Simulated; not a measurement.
# Ir (fcc): from the first guess to the electronic structure

Aim: bring Ir (fcc) to zero pressure, then compute its bands, density of states and charges. The run doesn't test whether this is the element's stable form.

Program: an electronic-structure code. Level of theory: DFT r²SCAN, scalar-relativistic, plane waves, PAW (the target; the first runs use scalar-relativistic PBE). These are calculated values, not measurements.

**What was measured.**

Iridium (fcc metal, Fm-3m): electronic spectra and dielectric response

Iridium is a face-centred cubic metal held together largely by a broad, partly filled 5d band that crosses the Fermi level, so its low-energy optical response joins free-carrier and interband parts. Reflectivity of a sputtered polycrystalline film on oxidised silicon at room temperature, analysed by Kramers–Kronig transformation and Drude–Lorentz fitting, gives a bound-charge dielectric constant at zero frequency of 48 ± 10 [3]. This excludes the Drude term and corresponds to the interband part of a calculated response. Because the crystal is cubic, the film gives the same optical information as a single crystal [3]. The interband absorption peaks include those at 1.0, 1.9, 3.1 and 4.2 eV; they are assigned to transitions from occupied to empty 5d bands with the help of a calculated density of states [3].

Valence-band photoemission on iridium powder places the d-band centre at −3.99 eV relative to the Fermi level [4]. The spectrum samples occupied states only, so a centre taken over the whole d band would lie higher.

The empty 5d states appear at the L₃ edge. The fitted white-line maximum of a powder at room temperature is at 11218.1 ± 0.1 eV [1], while the first derivative for a metal foil gives a threshold of 11215.8 eV [2]. The two mark different points of the edge and need not coincide.

For the metallic component of the 4f₇/₂ and 4f₅/₂ core levels, photoemission gives about 61.0 and 64.0 eV in an anodised Ir(Ni) film on glassy carbon [5], and 60.8 and 63.8 eV in a partly oxidised film grown by atomic layer deposition on NiO/Ni/ZrO₂/n-Si [6]. The spin-orbit splitting is 3.0 eV in both.

Sources

[1] "Spin-Orbit Coupling in Iridium-Based 5d Compounds Probed by X-ray Absorption Spectroscopy" (2012, arXiv:1205.6540)
[2] "Iridium Single Atoms to Nanoparticles: Nurturing the Local Synergy with Cobalt‐Oxide Supported Palladium Nanoparticles for Oxygen Reduction Reaction" (2024, doi:10.1002/advs.202404076)
[3] "Dielectric constants of Ir, Ru, Pt, and IrO2: Contributions from bound charges" (2006, arXiv:cond-mat/0607027)
[4] "Sub-10-nm-sized Au@AuxIr1−x metal-core/alloy-shell nanoparticles as highly durable catalysts for acidic water splitting" (2024, doi:10.1093/nsr/nwae056)
[5] "Oxygen Evolution Reaction at IrO2/Ir(Ni) Film Electrodes Prepared by Galvanic Replacement and Anodization: Effect of Precursor Ni Film Thickness" (2019, doi:10.3390/molecules24112095)
[6] "Atomically dispersed iridium catalysts on silicon photoanode for efficient photoelectrochemical water splitting" (2023, doi:10.1038/s41467-023-36335-0)

Compared below:

“Phase stability and electronic structure of iridium metal at the megabar range”, 2019, pmc:6586894 reports, for a powder of Ir: lattice constant a 3.837 ± 0.001 Å.

The results are compared with them further down.

## 1. Starting point

The structure is cubic, space group Fm-3m (No. 225). Conventional cell: a = 3.840 Å, b = 3.840 Å, c = 3.840 Å, α = 90.00°, β = 90.00°, γ = 90.00°. Ir (site symmetry m-3m) is surrounded by 12 Ir at 2.72 Å.

Coordinates:

```xyz
1
Lattice="0.0000 1.9200 1.9200 1.9200 0.0000 1.9200 1.9200 1.9200 0.0000" Properties=species:S:1:pos:R:3 pbc="T T T"
Ir    0.0000    0.0000    0.0000
```

## 2. At the starting volume (PBE, 8×8×8 mesh)

Contents of input.yaml:

```yaml
crystal:
  lattice:
    - [0.0, 1.92, 1.92]
    - [1.92, 0.0, 1.92]
    - [1.92, 1.92, 0.0]
  atoms:
    - { symbol: Ir, position: [0.0, 0.0, 0.0] }
basis:
  ecutwfc: 420
  ecutrho_ratio: 4
kpoints:
  mp_grid: { grid: [8, 8, 8] }
hamiltonian:
  xc: pbe
scf:
  occupations: { method: gaussian, width: 0.05 }
output:
  forces: true
  stress: true
  eigenvalues: true
```

The log of the run (excerpt; [...] marks lines left out):

```text
Warning: RAYON_NUM_THREADS=2 ignored (pool sized by the plan → 2); use --threads N
[...]
Pseudopotentials: kind: paw
Pseudopotential: Ir, paw, valence charge 17, recommended cutoff 420 eV (normal), Ir.paw
Functional definition: PBE
[...]
Crystal: 1 atoms, lattice volume = 14.156 Å³
Basis set: ecut = 420 eV, 283 PW (Γ), exchange–correlation on 40×40×40 points (8 copies of the dense FFT grid, shifted against one another)
Bands: 13, of which v1, the nominal top of the filled ones, is band 9 counted from 1 (8 counted from 0)
Symmetry: 48 space group operations
Space group: Fm-3m (ITA 225), of the structure as read, at distance tolerance 2.4e-5 Å
k-points: 29 of 512
[...]
SCF iter   1: F=—  HF=-11935.224631 eV  |F-HF|=—  |Δ(HF+E_count)|=         —  Δρ=8.06e-3  dr2=1.68e-3  ethr=1.77e-3  ⟨swp⟩=5.1  Hψ=1926  notcnv=0
[...]
SCF iter   6: F=-11935.225253 eV  HF=-11935.225253 eV  |F-HF|=2.50e-9  |Δ(HF+E_count)|=   2.44e-9  Δρ=6.60e-6  dr2=4.18e-9  ethr=1.51e-10  ⟨swp⟩=3.0  Hψ=1254  notcnv=0
[...]
SCF converged after 6 iterations
Free energy (F): -11935.225253 eV
[...]
E sigma→0 (E₀):  -11935.224214 eV
Entropy (-TS):   -0.002078 eV (-2.078 meV/atom)
Fermi energy:    25.868735 eV
[...]
--- Forces (eV/Å), atoms counted from 1 ---
  atom   1  Ir     0.00000000    -0.00000000     0.00000000
[...]
--- Stress (GPa, compression-positive) ---
       10.214612      -0.000000      -0.000000
       -0.000000      10.214612      -0.000000
       -0.000000      -0.000000      10.214612
  P = ⅓ Tr σ = 10.2146 GPa (102.146 kbar)
--- Band table (eV; the first three rows and the last of 29) ---
  k-point 0: bands = ["-67.0489", "-23.5352", "-23.5352", "-23.5352", "14.6887", "21.9230", "21.9230", "21.9230", "24.6271", "24.6271", "39.3944", "44.9280", "44.9280"]
[...]
```

It took 0.3 s on 2 threads of an Arm CPU, shared host; peak memory 0.25 GiB.

In short: volume 14.156 Å³/atom, pressure 10.21 GPa, no gap.

## 3. Stepping to 15.120 Å³/atom (PBE, 8×8×8 mesh)

Edit input.yaml of step 2 so:

```diff
@@ -2,5 +2,5 @@
   lattice:
-    - [0.0, 1.92, 1.92]
-    - [1.92, 0.0, 1.92]
-    - [1.92, 1.92, 0.0]
+    - [0.0, 1.9626288723, 1.9626288723]
+    - [1.9626288723, 0.0, 1.9626288723]
+    - [1.9626288723, 1.9626288723, 0.0]
   atoms:
```

The log of the run (excerpt; [...] marks lines left out):

```text
Warning: RAYON_NUM_THREADS=2 ignored (pool sized by the plan → 2); use --threads N
[...]
[... 3 set-up lines as earlier in the session ...]
[...]
Crystal: 1 atoms, lattice volume = 15.120 Å³
Basis set: ecut = 420 eV, 307 PW (Γ), exchange–correlation on 40×40×40 points (8 copies of the dense FFT grid, shifted against one another)
Bands: 13, of which v1, the nominal top of the filled ones, is band 9 counted from 1 (8 counted from 0)
[... 1 set-up line as earlier in the session ...]
Space group: Fm-3m (ITA 225), of the structure as read, at distance tolerance 2.5e-5 Å
k-points: 29 of 512
[...]
SCF iter   1: F=—  HF=-11935.214923 eV  |F-HF|=—  |Δ(HF+E_count)|=         —  Δρ=8.81e-3  dr2=2.08e-3  ethr=1.77e-3  ⟨swp⟩=5.0  Hψ=1925  notcnv=0
[...]
SCF iter   6: F=-11935.215468 eV  HF=-11935.215468 eV  |F-HF|=9.57e-9  |Δ(HF+E_count)|=   5.65e-9  Δρ=1.09e-5  dr2=1.47e-8  ethr=3.76e-10  ⟨swp⟩=3.0  Hψ=1280  notcnv=0
[...]
SCF converged after 6 iterations
Free energy (F): -11935.215468 eV
[...]
E sigma→0 (E₀):  -11935.214386 eV
Entropy (-TS):   -0.002163 eV (-2.163 meV/atom)
Fermi energy:    23.791972 eV
[...]
--- Forces (eV/Å), atoms counted from 1 ---
  atom   1  Ir    -0.00000000    -0.00000000     0.00000000
[...]
--- Stress (GPa, compression-positive) ---
      -11.969551       0.000000       0.000000
        0.000000     -11.969551       0.000000
        0.000000       0.000000     -11.969551
  P = ⅓ Tr σ = -11.9696 GPa (-119.696 kbar)
--- Band table (eV; the first three rows and the last of 29) ---
  k-point 0: bands = ["-68.9323", "-25.4768", "-25.4768", "-25.4768", "13.3074", "20.2280", "20.2280", "20.2280", "22.6631", "22.6631", "37.5011", "42.6701", "42.6701"]
[...]
```

Wall time 0.29 s (2 threads of an Arm CPU, shared host); peak memory 0.25 GiB.

Read off: volume 15.120 Å³/atom, pressure -11.97 GPa, no gap.

## 4. Volume 14.557 Å³/atom (PBE, 8×8×8 mesh)

Edit input.yaml of step 3 so:

```diff
@@ -2,5 +2,5 @@
   lattice:
-    - [0.0, 1.9626288723, 1.9626288723]
-    - [1.9626288723, 0.0, 1.9626288723]
-    - [1.9626288723, 1.9626288723, 0.0]
+    - [0.0, 1.9379620169, 1.9379620169]
+    - [1.9379620169, 0.0, 1.9379620169]
+    - [1.9379620169, 1.9379620169, 0.0]
   atoms:
```

The log of the run (excerpt; [...] marks lines left out):

```text
Warning: RAYON_NUM_THREADS=2 ignored (pool sized by the plan → 2); use --threads N
[...]
[... 3 set-up lines as earlier in the session ...]
[...]
Crystal: 1 atoms, lattice volume = 14.557 Å³
Basis set: ecut = 420 eV, 283 PW (Γ), exchange–correlation on 40×40×40 points (8 copies of the dense FFT grid, shifted against one another)
Bands: 13, of which v1, the nominal top of the filled ones, is band 9 counted from 1 (8 counted from 0)
[... 2 set-up lines as earlier in the session ...]
k-points: 29 of 512
[...]
SCF iter   1: F=—  HF=-11935.236975 eV  |F-HF|=—  |Δ(HF+E_count)|=         —  Δρ=8.43e-3  dr2=1.83e-3  ethr=1.77e-3  ⟨swp⟩=5.0  Hψ=1927  notcnv=0
[...]
SCF iter   6: F=-11935.237534 eV  HF=-11935.237534 eV  |F-HF|=2.76e-9  |Δ(HF+E_count)|=   1.90e-8  Δρ=6.64e-6  dr2=4.57e-9  ethr=9.62e-11  ⟨swp⟩=3.0  Hψ=1301  notcnv=0
[...]
SCF converged after 6 iterations
Free energy (F): -11935.237534 eV
[...]
E sigma→0 (E₀):  -11935.236476 eV
Entropy (-TS):   -0.002117 eV (-2.117 meV/atom)
Fermi energy:    24.972022 eV
[...]
--- Forces (eV/Å), atoms counted from 1 ---
  atom   1  Ir     0.00000000    -0.00000000     0.00000000
[...]
--- Stress (GPa, compression-positive) ---
       -0.113810       0.000000      -0.000000
        0.000000      -0.113810       0.000000
       -0.000000       0.000000      -0.113810
  P = ⅓ Tr σ = -0.1138 GPa (-1.138 kbar)
--- Band table (eV; the first three rows and the last of 29) ---
  k-point 0: bands = ["-67.8618", "-24.3744", "-24.3744", "-24.3744", "14.0900", "21.1924", "21.1924", "21.1924", "23.7793", "23.7793", "38.5810", "43.9586", "43.9586"]
[...]
```

It took 0.29 s on 2 threads of an Arm CPU, shared host; peak memory 0.25 GiB.

Result: volume 14.557 Å³/atom, pressure -0.11 GPa, metallic.

## 5. First run at r²SCAN

Edit input.yaml of step 4 so:

```diff
@@ -8,8 +8,8 @@
 basis:
-  ecutwfc: 420
+  ecutwfc: 500
   ecutrho_ratio: 4
 kpoints:
-  mp_grid: { grid: [8, 8, 8] }
+  mp_grid: { grid: [18, 18, 18] }
 hamiltonian:
-  xc: pbe
+  xc: r2scan
 scf:
```

The log of the run (excerpt; [...] marks lines left out):

```text
Warning: RAYON_NUM_THREADS=2 ignored (pool sized by the plan → 2); use --threads N
[...]
[... 1 set-up line as earlier in the session ...]
Pseudopotential: Ir, paw, valence charge 17, recommended cutoff 500 eV (meta_gga), Ir.paw
Functional definition: r2SCAN
[...]
Crystal: 1 atoms, lattice volume = 14.557 Å³
Basis set: ecut = 500 eV, 339 PW (Γ), exchange–correlation on 80×80×80 points (64 copies of the dense FFT grid, shifted against one another)
Bands: 13, of which v1, the nominal top of the filled ones, is band 9 counted from 1 (8 counted from 0)
[... 2 set-up lines as earlier in the session ...]
k-points: 195 of 5832
[...]
SCF iter   1: F=—  HF=-11948.690083 eV  |F-HF|=—  |Δ(HF+E_count)|=         —  Δρ=1.09e-2  dr2=7.37e-3  dr2_τ=3.37e-2  ethr=1.77e-3  ⟨swp⟩=5.2  Hψ=14757  notcnv=0
[...]
SCF iter   6: F=-11948.715500 eV  HF=-11948.715500 eV  |F-HF|=1.50e-9  |Δ(HF+E_count)|=   5.93e-8  Δρ=1.20e-5  dr2=1.40e-8  dr2_τ=1.19e-9  ethr=5.88e-10  ⟨swp⟩=6.2  Hψ=10272  notcnv=0
[...]
SCF converged after 6 iterations
Free energy (F): -11948.715500 eV
[...]
E sigma→0 (E₀):  -11948.714897 eV
Entropy (-TS):   -0.001205 eV (-1.205 meV/atom)
Fermi energy:    24.711088 eV
[...]
--- Forces (eV/Å), atoms counted from 1 ---
  atom   1  Ir    -0.00000000    -0.00000000    -0.00000000
[...]
--- Stress (GPa, compression-positive) ---
       -8.800457       0.000000       0.000000
        0.000000      -8.800457       0.000000
        0.000000       0.000000      -8.800457
  P = ⅓ Tr σ = -8.8005 GPa (-88.005 kbar)
--- Band table (eV; the first three rows and the last of 195) ---
  k-point 0: bands = ["-70.1884", "-26.0473", "-26.0473", "-26.0473", "13.4656", "20.8349", "20.8349", "20.8349", "23.4254", "23.4254", "39.0087", "44.6397", "44.6397"]
[...]
```

Run time: 2.4 s. Hardware: 2 threads of an Arm CPU, shared host; peak memory 0.34 GiB.

This gives: volume 14.557 Å³/atom, pressure -8.80 GPa, metallic.

## 6. Next volume: 13.703 Å³/atom

Edit input.yaml of step 5 so:

```diff
@@ -2,5 +2,5 @@
   lattice:
-    - [0.0, 1.9379620169, 1.9379620169]
-    - [1.9379620169, 0.0, 1.9379620169]
-    - [1.9379620169, 1.9379620169, 0.0]
+    - [0.0, 1.8992957847, 1.8992957847]
+    - [1.8992957847, 0.0, 1.8992957847]
+    - [1.8992957847, 1.8992957847, 0.0]
   atoms:
```

The log of the run (excerpt; [...] marks lines left out):

```text
Warning: RAYON_NUM_THREADS=2 ignored (pool sized by the plan → 2); use --threads N
[...]
[... 3 set-up lines as earlier in the session ...]
[...]
Crystal: 1 atoms, lattice volume = 13.703 Å³
Basis set: ecut = 500 eV, 331 PW (Γ), exchange–correlation on 80×80×80 points (64 copies of the dense FFT grid, shifted against one another)
Bands: 13, of which v1, the nominal top of the filled ones, is band 9 counted from 1 (8 counted from 0)
[... 2 set-up lines as earlier in the session ...]
k-points: 195 of 5832
[...]
SCF iter   1: F=—  HF=-11948.673540 eV  |F-HF|=—  |Δ(HF+E_count)|=         —  Δρ=1.13e-2  dr2=8.09e-3  dr2_τ=4.29e-2  ethr=1.77e-3  ⟨swp⟩=5.4  Hψ=14624  notcnv=0
[...]
SCF iter   6: F=-11948.703464 eV  HF=-11948.703464 eV  |F-HF|=1.26e-9  |Δ(HF+E_count)|=   1.22e-8  Δρ=4.02e-6  dr2=1.22e-9  dr2_τ=2.00e-10  ethr=3.73e-10  ⟨swp⟩=3.9  Hψ=9602  notcnv=0
[...]
SCF converged after 6 iterations
Free energy (F): -11948.703464 eV
[...]
E sigma→0 (E₀):  -11948.702924 eV
Entropy (-TS):   -0.001079 eV (-1.079 meV/atom)
Fermi energy:    26.681352 eV
[...]
--- Forces (eV/Å), atoms counted from 1 ---
  atom   1  Ir    -0.00000000     0.00000000    -0.00000000
[...]
--- Stress (GPa, compression-positive) ---
       14.743776       0.000000       0.000000
        0.000000      14.743776       0.000000
        0.000000       0.000000      14.743776
  P = ⅓ Tr σ = 14.7438 GPa (147.438 kbar)
--- Band table (eV; the first three rows and the last of 195) ---
  k-point 0: bands = ["-68.4122", "-24.2049", "-24.2049", "-24.2049", "14.7715", "22.4264", "22.4264", "22.4264", "25.2859", "25.2859", "40.7795", "46.7598", "46.7598"]
[...]
```

It took 1.9 s on 2 threads of an Arm CPU, shared host; peak memory 0.33 GiB.

Result: volume 13.703 Å³/atom, pressure 14.74 GPa, a metal on this mesh.

## 7. Volume 14.204 Å³/atom

Edit input.yaml of step 6 so:

```diff
@@ -2,5 +2,5 @@
   lattice:
-    - [0.0, 1.8992957847, 1.8992957847]
-    - [1.8992957847, 0.0, 1.8992957847]
-    - [1.8992957847, 1.8992957847, 0.0]
+    - [0.0, 1.9221589948, 1.9221589948]
+    - [1.9221589948, 0.0, 1.9221589948]
+    - [1.9221589948, 1.9221589948, 0.0]
   atoms:
```

The log of the run (excerpt; [...] marks lines left out):

```text
Warning: RAYON_NUM_THREADS=2 ignored (pool sized by the plan → 2); use --threads N
[...]
[... 3 set-up lines as earlier in the session ...]
[...]
Crystal: 1 atoms, lattice volume = 14.204 Å³
Basis set: ecut = 500 eV, 339 PW (Γ), exchange–correlation on 80×80×80 points (64 copies of the dense FFT grid, shifted against one another)
Bands: 13, of which v1, the nominal top of the filled ones, is band 9 counted from 1 (8 counted from 0)
[... 2 set-up lines as earlier in the session ...]
k-points: 195 of 5832
[...]
SCF iter   1: F=—  HF=-11948.698458 eV  |F-HF|=—  |Δ(HF+E_count)|=         —  Δρ=1.10e-2  dr2=7.63e-3  dr2_τ=3.71e-2  ethr=1.77e-3  ⟨swp⟩=5.3  Hψ=14716  notcnv=0
[...]
SCF iter   6: F=-11948.725544 eV  HF=-11948.725544 eV  |F-HF|=4.11e-10  |Δ(HF+E_count)|=   2.88e-8  Δρ=1.03e-5  dr2=1.06e-8  dr2_τ=8.89e-10  ethr=5.79e-10  ⟨swp⟩=4.0  Hψ=9596  notcnv=0
[...]
SCF converged after 6 iterations
Free energy (F): -11948.725544 eV
[...]
E sigma→0 (E₀):  -11948.724968 eV
Entropy (-TS):   -0.001150 eV (-1.150 meV/atom)
Fermi energy:    25.497792 eV
[...]
--- Forces (eV/Å), atoms counted from 1 ---
  atom   1  Ir    -0.00000000    -0.00000000     0.00000000
[...]
--- Stress (GPa, compression-positive) ---
       -0.088541       0.000000       0.000000
        0.000000      -0.088541      -0.000000
        0.000000      -0.000000      -0.088541
  P = ⅓ Tr σ = -0.0885 GPa (-0.885 kbar)
--- Band table (eV; the first three rows and the last of 195) ---
  k-point 0: bands = ["-69.4788", "-25.3124", "-25.3124", "-25.3124", "13.9846", "21.4714", "21.4714", "21.4714", "24.1685", "24.1685", "39.7190", "45.4908", "45.4908"]
[...]
```

Wall time 2.3 s (2 threads of an Arm CPU, shared host); peak memory 0.34 GiB.

This gives: volume 14.204 Å³/atom, pressure -0.09 GPa, a metal on this mesh.

## 8. The way to zero pressure

| step | level | mesh | relaxed | volume (Å³/atom) | pressure (GPa) |
| --- | --- | --- | --- | --- | --- |
| 2 | PBE | 8×8×8 | nothing | 14.156 | 10.21 |
| 3 | PBE | 8×8×8 | nothing | 15.120 | -11.97 |
| 4 | PBE | 8×8×8 | nothing | 14.557 | -0.11 |
| 5 | r²SCAN | 18×18×18 | nothing | 14.557 | -8.80 |
| 6 | r²SCAN | 18×18×18 | nothing | 13.703 | 14.74 |
| 7 | r²SCAN | 18×18×18 | nothing | 14.204 | -0.09 |

The cell before and after:

| cell as typed | before | after | change |
| --- | --- | --- | --- |
| a (Å) | 2.715 | 2.718 | +0.1 % |
| b (Å) | 2.715 | 2.718 | +0.1 % |
| c (Å) | 2.715 | 2.718 | +0.1 % |
| volume (Å³/atom) | 14.156 | 14.204 | +0.3 % |
| shortest distance (Å) | 2.715 | 2.718 | +0.1 % |
| space group | Fm-3m | Fm-3m | same |

[end of part 1 of 2]
